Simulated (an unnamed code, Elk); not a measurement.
**Deep levels in Rh**

```xyz
1
Lattice="0.0000 1.9030 1.9030 1.9030 0.0000 1.9030 1.9030 1.9030 0.0000" Properties=species:S:1:pos:R:3 pbc="T T T"
Rh    0.0000    0.0000    0.0000
```

Conventional cell: a = 3.806 Å, b = 3.806 Å, c = 3.806 Å, α = 90.00°, β = 90.00°, γ = 90.00°. Rh (atom 1) is surrounded by 12 Rh at 2.69 Å.

Structure from Materials Project entry mp-74 (possibly hypothetical), not relaxed further.

Spin polarisation is left out, and whether a magnetic state lies lower isn't shown here.

Level of theory: Elk 11.2.3 with local patches, DFT, PBE, all-electron APW+lo, Dirac cores, scalar-relativistic bands.

Settings: a Γ-centred 13×13×13 k mesh, Fermi–Dirac smearing of 0.0272 eV, R·Kmax = 8 on the mean sphere radius, lmax = 10, no spin polarisation; the unnamed code's LAPW agrees with Elk's plain run of this crystal in finding no gap (where the two part, Elk's levels and gaps are left out).

Levels are Kohn–Sham eigenvalues in eV below the Fermi level. Cores are solved by the Dirac equation on point nuclei, without Breit or QED terms; the bands are scalar-relativistic. These are initial-state values: measured binding energies are usually larger (except deep s levels of the heaviest atoms), while splittings and shifts carry over better.

Rh (sphere radius 2.34 bohr, 43.33 e inside): 1s 23023.2, 2s 3334.2, 2p1/2 3086.8, 2p3/2 2942.1, 3s 592.99, 3p1/2 496.15, 3p3/2 471.26, 3d3/2 299.88, 3d5/2 294.97

(1) What are the spin–orbit splittings of the core shells of Rh?

Shifts from these values (positive: deeper below the Fermi level) under changes of the run:

```
               change  Rh 1s (eV)  Rh 3d5/2 (eV)
    functional revPBE           ?          -0.03
volume scaled by 1.03       -0.04          -0.05
```

(2) Fill in "Rh 1s (eV)" for the row "functional revPBE".

Answers

(1) 2p 144.7 eV, 3p 24.9 eV, 3d 4.9 eV.

(2) +1.02.

Wall times: unnamed code, 10 s, on one thread (processor not recorded). The unnamed code was a development build.
